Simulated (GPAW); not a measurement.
# LuTe (Fm-3m) in GPAW: convergence with bands over the usual count

Aim: find how far bands over the usual count must go before the results for LuTe settle, at PBE. This setting moves, with any that are tied to it; all else stays.

Everything below comes from runs of GPAW 26.7.0. Logs are shortened: lines on timing, memory, paths and dates and some standing lists are left out, and cuts for length are marked. The log counts tension as positive stress, the text compression.

## Step 1: The crystal as given

Symmetry: Fm-3m, No. 225, cubic system. The conventional cell has a = 5.961 Å, b = 5.961 Å, c = 5.961 Å, α = 90.00°, β = 90.00°, γ = 90.00°. Lu (site symmetry m-3m) has 6 Te at 2.98 Å as nearest neighbours. Te (site symmetry m-3m) is surrounded by 6 Lu at 2.98 Å.

## Step 2: With bands over the usual count 0.72

Contents of run.py:

```python
from ase import Atoms
from ase.dft.bandgap import bandgap
from ase.io import write
from ase.units import GPa
from gpaw import GPAW, PW

atoms = Atoms(['Lu', 'Te'],
              cell=[[0.0, 2.9805, 2.9805],
                    [2.9805, 0.0, 2.9805],
                    [2.9805, 2.9805, 0.0]],
              scaled_positions=[[0.0, 0.0, 0.0],
                                [0.5, 0.5, 0.5]],
              pbc=True)

calc = GPAW(mode=PW(800),
            xc='PBE',
            kpts={'size': (6, 6, 6), 'gamma': True},
            occupations={'name': 'fermi-dirac', 'width': 0.05},
            nbands=22,
            convergence={'density': 1e-05, 'energy': 1e-05},
            maxiter=100,
            txt='gpaw.txt')
atoms.calc = calc
energy = atoms.get_potential_energy()
forces = atoms.get_forces()
stress = atoms.get_stress()
calc.write('gs.gpw')
write('result.traj', atoms)
print(f'Energy: {energy:.6f} eV')
print('Forces (eV/A):')
print(forces.round(4))
print('Stress (GPa):', (stress / GPa).round(3))
print('Fermi level:', round(calc.get_fermi_level(), 4), 'eV')
print(f'Gap: {bandgap(calc)[0]:.4f} eV, direct: {bandgap(calc, direct=True)[0]:.4f} eV')
```

Potentials or basis: GPAW PAW data sets (gpaw-data 1.2.1), pw.

The run is started by

```sh
OMP_NUM_THREADS=1 python run.py
```

gpaw.txt:

```text
__  _  _
 | _ |_)|_||  |
 |__||  | ||/\| - 26.7.0

Input parameters:
  mode=PW(ecut=800.0),
  convergence={'density': 1e-05, 'energy': 1e-05},
  kpts=MonkhorstPack(size=(6, 6, 6), gamma=True),
  maxiter=100,
  nbands=22,
  occupations=Occupations(name='fermi-dirac', width=0.05),
  xc=XC(name='PBE')

Diagonalizing LCAO Hamiltonian
Converting LCAO to pw mode

                Te

       Lu

Atoms  # Å, Bohr magnetons
|   | symbol |        x |        y |        z |    initial magnetic moments |
|---|--------|----------|----------|----------|-----------------------------|
| 0 |     Lu | 0.000000 | 0.000000 | 0.000000 | ( 0.0000,  0.0000,  0.0000) |
| 1 |     Te | 2.980500 | 2.980500 | 2.980500 | ( 0.0000,  0.0000,  0.0000) |

Unit cell  # Å
| periodic |        x |        y |        z |  lengths |    angles |
|----------|----------|----------|----------|----------|-----------|
|      yes | 0.000000 | 2.980500 | 2.980500 | 4.215064 | 60.000000 |
|      yes | 2.980500 | 0.000000 | 2.980500 | 4.215064 | 60.000000 |
|      yes | 2.980500 | 2.980500 | 0.000000 | 4.215064 | 60.000000 |

Number of symmetries: 48
Symmetry operations  # r_c * U_cc + t_c -> r_c
|    | kind |            matrix            |
|----|------|------------------------------|
|  0 |  σ   |  1, 0, 0,  1, 0,-1,  1,-1, 0 |
|  1 |  C2  |  1, 0, 0,  1,-1, 0,  1, 0,-1 |
|  2 |  E   |  1, 0, 0,  0, 1, 0,  0, 0, 1 |
|  3 |  σ   |  1, 0, 0,  0, 0, 1,  0, 1, 0 |
|  4 |  C4  |  1, 0,-1,  1, 0, 0,  1,-1, 0 |
|  5 |  S6  |  1, 0,-1,  1,-1, 0,  1, 0, 0 |
|  6 |  σ   |  1, 0,-1,  0, 1,-1,  0, 0,-1 |
|  7 |  C3  |  1, 0,-1,  0, 0,-1,  0, 1,-1 |
|  8 |  S6  |  1,-1, 0,  1, 0, 0,  1, 0,-1 |
|  9 |  C4  |  1,-1, 0,  1, 0,-1,  1, 0, 0 |
| 10 |  C3  |  1,-1, 0,  0,-1, 1,  0,-1, 0 |
| 11 |  σ   |  1,-1, 0,  0,-1, 0,  0,-1, 1 |
| 12 |  σ   |  0, 1, 0,  1, 0, 0,  0, 0, 1 |
| 13 |  C4  |  0, 1, 0,  0, 1,-1, -1, 1, 0 |
| 14 |  C3  |  0, 1, 0,  0, 0, 1,  1, 0, 0 |
| 15 |  S6  |  0, 1, 0, -1, 1, 0,  0, 1,-1 |
| 16 |  C2  |  0, 1,-1,  1, 0,-1,  0, 0,-1 |
| 17 |  σ   |  0, 1,-1,  0, 1, 0, -1, 1, 0 |
[... 141 lines left out ...]
  SVD Regularization: 0.005
  Good broyden scale: 1.0
  Trust region scale: 1.0
  Backstep threshold: 4.0
  History deletion threshold: 6.0
  Fourier metric: weight=20.0, sigma=0.015

occupation numbers:
  Fermi-Dirac:
    width: 0.0500  # eV

poisson solver:
  ecut: 6400.0  # eV

xc functional:
  name: PBE with 2 nearest neighbor stencil

convergence criteria:
- Maximum integral of absolute [dens]ity change: 1e-05 electrons / valence electron
- Maximum [total energy] change in last 3 cyles: 1e-05 eV / valence electron
- Maximum integral of absolute [eigenst]ate change: 4e-08 eV^2 / valence electron
maximum number of iterations: 100

SCF iterations
|iter     | |      energy | eigst |  dens |
|---------|-|-------------|-------|-------|
|iter:   1| |   -9.403352 | -0.41 |       |
|iter:   2| |   -9.380385 | -2.36 | -1.61 |
|iter:   3| |   -9.306382 | -1.74 | -1.64 |
|iter:   4| |   -9.309833 | -3.79 | -2.06 |
|iter:   5| |   -9.311156 | -3.55 | -2.41 |
|iter:   6| |   -9.311154 | -5.13 | -3.30 |
|iter:   7| |   -9.311153c| -6.68 | -3.94 |
|iter:   8| |   -9.311153c| -7.55c| -4.66 |
|iter:   9| |   -9.311153c| -7.64c| -5.11c|

Converged in 9 steps
Energy contributions relative to reference atoms: (reference = -581077.918582)

Energy contributions:
  Kinetic:          15.193669
  Coulomb:         -12.545674
  Zero:              0.049948
  External:          0.000000
  Xc:              -12.003155
  Entropy:          -0.011884
  Spinorbit:         0.000000
  ----------------------------
  Free energy:      -9.317095
  Extrapolated:     -9.311153

dipole moment: (-27.320910, -27.320910, -27.320910)  # |e|*Ang

Fermi level: 10.157
Eigenvalues  # (at kpt = [0.000, 0.000, 0.000])
| band index |      eig [eV] | occ [0-2] |
|------------|---------------|-----------|
|          0 |       -47.454 |     2.000 |
|        ... |               |           |
|         10 |         3.918 |     2.000 |
|         11 |         3.918 |     2.000 |
|         12 |         7.959 |     2.000 |
|         13 |         7.959 |     2.000 |
|         14 |         7.959 |     2.000 |
|         15 |         9.899 |     1.989 |
|         16 |         9.899 |     1.989 |
|         17 |         9.899 |     1.989 |
|         18 |        10.633 |     0.000 |
|         19 |        10.633 |     0.000 |
|         20 |        11.242 |     0.000 |
|         21 |        15.547 |     0.000 |

No gap
No difference between direct/indirect transitions

Forces  # eV/Ang
|        x |        y |        z |
|----------|----------|----------|
| -0.00000 |  0.00000 |  0.00000 |  # Lu   0
|  0.00000 | -0.00000 | -0.00000 |  # Te   1

Stress tensor  # eV/Ang^3
|         x |         y |         z |
|-----------|-----------|-----------|
| -0.018806 | -0.000000 | -0.000000 |
| -0.000000 | -0.018806 |  0.000000 |
| -0.000000 |  0.000000 | -0.018806 |

# Writing to gs.gpw (mode='')
```

stdout:

```text
Energy: -9.311153 eV
Forces (eV/A):
[[-0.  0.  0.]
 [ 0. -0. -0.]]
Stress (GPa): [-3.013 -3.013 -3.013  0.    -0.    -0.   ]
Fermi level: 10.157 eV
Gap: 0.0000 eV, direct: 0.0000 eV
```

Run time: 16 s. Hardware: 1 thread of Arm Neoverse V2, shared host; peak memory 0.2 GiB.

Results:

- Free energy: -9.3171 eV
- Pressure: 3.0 GPa
- Band gap on the k mesh: none (metal or under the smearing width)

## Step 3: With bands over the usual count 0.8

run.py, as its differences from that of step 2:

```diff
@@ -18,3 +18,3 @@
             occupations={'name': 'fermi-dirac', 'width': 0.05},
-            nbands=22,
+            nbands=24,
             convergence={'density': 1e-05, 'energy': 1e-05},
```

Potentials or basis: GPAW PAW data sets (gpaw-data 1.2.1), pw.

The run is started by

```sh
OMP_NUM_THREADS=1 python run.py
```

It took 18 s on 1 thread of Arm Neoverse V2, shared host; peak memory 0.2 GiB.

The run converged. Its results:

```yaml
Free_energy: -9.3171 eV
Pressure: 3.0 GPa
Band_gap_on_the_k_mesh: none (metal or under the smearing width)
```

## Step 4: With bands over the usual count 0.9

run.py, as its differences from that of step 3:

```diff
@@ -18,3 +18,3 @@
             occupations={'name': 'fermi-dirac', 'width': 0.05},
-            nbands=24,
+            nbands=27,
             convergence={'density': 1e-05, 'energy': 1e-05},
```

The run is started by

```sh
OMP_NUM_THREADS=1 python run.py
```

Wall time 20 s (1 thread of Arm Neoverse V2, shared host); peak memory 0.2 GiB.

The run converged. Its results:

* Free energy: -9.3171 eV
* Pressure: 3.0 GPa
* Band gap on the k mesh: none (metal or under the smearing width)

## Step 5: With bands over the usual count 1

run.py, as its differences from that of step 4:

```diff
@@ -18,3 +18,3 @@
             occupations={'name': 'fermi-dirac', 'width': 0.05},
-            nbands=27,
+            nbands=30,
             convergence={'density': 1e-05, 'energy': 1e-05},
```

The run is started by

```sh
OMP_NUM_THREADS=1 python run.py
```

Wall time 21 s (1 thread of Arm Neoverse V2, shared host); peak memory 0.21 GiB.

Results (log left out):

- Free energy: -9.3171 eV
- Pressure: 3.0 GPa
- Band gap on the k mesh: none (metal or under the smearing width)

## Step 6: With bands over the usual count 1.3

run.py, as its differences from that of step 5:

```diff
@@ -18,3 +18,3 @@
             occupations={'name': 'fermi-dirac', 'width': 0.05},
-            nbands=30,
+            nbands=39,
             convergence={'density': 1e-05, 'energy': 1e-05},
```

Potentials or basis: GPAW PAW data sets (gpaw-data 1.2.1), pw.

The run is started by

```sh
OMP_NUM_THREADS=1 python run.py
```

It took 30 s on 1 thread of Arm Neoverse V2, shared host; peak memory 0.21 GiB.

Results (log left out):

| Quantity | Value |
| --- | --- |
| Free energy | -9.3171 eV |
| Pressure | 3.0 GPa |
| Band gap on the k mesh | none (metal or under the smearing width) |

## Step 7: With bands over the usual count 1.7

run.py, as its differences from that of step 6:

```diff
@@ -18,3 +18,3 @@
             occupations={'name': 'fermi-dirac', 'width': 0.05},
-            nbands=39,
+            nbands=50,
             convergence={'density': 1e-05, 'energy': 1e-05},
```

The run is started by

```sh
OMP_NUM_THREADS=1 python run.py
```

Wall time 59 s (1 thread of Arm Neoverse V2, shared host); peak memory 0.22 GiB.

The run converged. Its results:

```yaml
Free_energy: -9.3171 eV
Pressure: 3.0 GPa
Band_gap_on_the_k_mesh: none (metal or under the smearing width)
```

## Step 8: With bands over the usual count 2.5

run.py, as its differences from that of step 7:

```diff
@@ -18,3 +18,3 @@
             occupations={'name': 'fermi-dirac', 'width': 0.05},
-            nbands=50,
+            nbands=74,
             convergence={'density': 1e-05, 'energy': 1e-05},
```

The run is started by

```sh
OMP_NUM_THREADS=1 python run.py
```

Run time: 84 s. Hardware: 1 thread of Arm Neoverse V2, shared host; peak memory 0.24 GiB.

Results (log left out):

```
Free energy            : -9.3171 eV
Pressure               : 3.0 GPa
Band gap on the k mesh : none (metal or under the smearing width)
```

## Step 9: Summary

| bands over the usual count | energy less the tightest run, at zero smearing (meV/atom) | SCF cycles | CPU time (s) | peak memory (GiB) |
| --- | --- | --- | --- | --- |
| 0.72 | 0.00 | 9 | 16 | 0.2 |
| 0.8 | 0.00 | 9 | 18 | 0.2 |
| 0.9 | 0.00 | 9 | 20 | 0.2 |
| 1 | 0.00 | 9 | 21 | 0.21 |
| 1.3 | 0.00 | 10 | 30 | 0.21 |
| 1.7 | 0.00 | 15 | 59 | 0.22 |
| 2.5 | 0.00 | 14 | 84 | 0.24 |

Against the tightest run, the energy stays within 1 meV/atom from 0.72 on. The tightest run that finished is the yardstick and may itself not be fully converged.

Caveats: one-centre terms of the f shell are cut off.
